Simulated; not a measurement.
Input and command of a calculation (plane waves; scalar-relativistic PAW potentials unless the input names others):

```yaml
crystal:
  lattice:
    - [4.6969135085, 0.0, 0.0]
    - [0.0, 4.6969135085, 0.0]
    - [0.0, 0.0, 3.2486920683]
  atoms:
    - { symbol: Sn, position: [0.5, 0.5, 0.5] }
    - { symbol: Sn, position: [0.0, 0.0, 0.0] }
    - { symbol: O, position: [0.1934571686, 0.8065428314, 0.5] }
    - { symbol: O, position: [0.8065428314, 0.1934571686, 0.5] }
    - { symbol: O, position: [0.3065428314, 0.3065428314, 0.0] }
    - { symbol: O, position: [0.6934571686, 0.6934571686, 0.0] }
basis:
  ecutwfc: 420
kpoints:
  mp_grid: { grid: [6, 6, 8] }
hamiltonian:
  xc: pbesol
  hubbard: { sites: [{ species: Sn, l: f, u_eff: 4.0 }] }
scf:
  occupations: { method: gaussian, width: 0.02 }
  max_iter: 60
output:
  forces: true
  eigenvalues: true
  stress: true
```

```bash
dft run input.yaml --threads 1 --pin off --max-ram 2560MiB --backend cpu --events-out ev --progress --plain --runs-dir out
```

Question: What is wrong with this input?

Answer: The program refuses it, because of a U on a shell that isn't there (hamiltonian.hubbard: not typed → {"sites": [{"species": "Sn", "l": "f", "u_eff": 4.0}]}). Without that key it is accepted.

Abridged log:
```
Error: inconsistent input (hamiltonian.hubbard.sites[].l, hamiltonian.hubbard.sites[].shell): the file of Sn doesn't list 4f, and it can't be added: PBE doesn't bind the shell 4f of the free atom, whose level lies at +1.05 eV. Type an atom or ion with it (hamiltonian.pseudopotentials.projection_atoms), take another file or name another shell
```